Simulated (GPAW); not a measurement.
Runs of GPAW 26.7.0 on NbB2. It takes space group P6/mmm (No. 191, hexagonal). The conventional cell has a = 3.086 Å, b = 3.086 Å, c = 3.306 Å, α = 90.00°, β = 90.00°, γ = 120.00°. Nb (site symmetry 6/mmm) has 12 B at 2.43 Å as nearest neighbours. B (site symmetry -6m2) is surrounded by 3 B at 1.78 Å. 

```csv
level,gap on the mesh (eV),pressure (GPa),relaxed volume (Å³/atom)
PBEsol,none,0.1,9.07
PBEsol+D3,none,0.1,8.91
PBEsol+D4,none,0.0,(a)
PBEsol+D3(BJ)+ATM,none,-0.1,8.91
PBEsol+D3(BJ),none,-0.2,8.86
```

Alike in all rows: task relaxation of cell and atoms; potentials or basis PAW data sets generated in the run's folder for this functional, pw; no spin polarisation; cell relaxed; k mesh 7 × 7 × 6; cutoff (eV) 800; smearing fermi-dirac 0.05 eV.

Fill in the values left out.

(a) 8.94.

Caveats: the real-space grid changes only in steps as the cell moves; pairwise dispersion overbinds metals, which lowers pressure and volume (some runs).

A k mesh can miss the band edges, and the runs leave out spin-orbit coupling on Nb.

A gap of «none» marks a metal or a gap under the smearing width.

Runs at the PBE level aren't shown here.

Cost: 5 timed runs behind this (inputs of 3 atoms) took 55 s to 2.8 min of wall time each (median 89 s), on one thread of Arm Neoverse V1. For example: PBEsol cell relaxation, 55 s; PBEsol+D4 cell relaxation, 2.8 min. The times give a sense of scale, and aren't a controlled comparison. The hosts were shared with other jobs, which can slow a run.
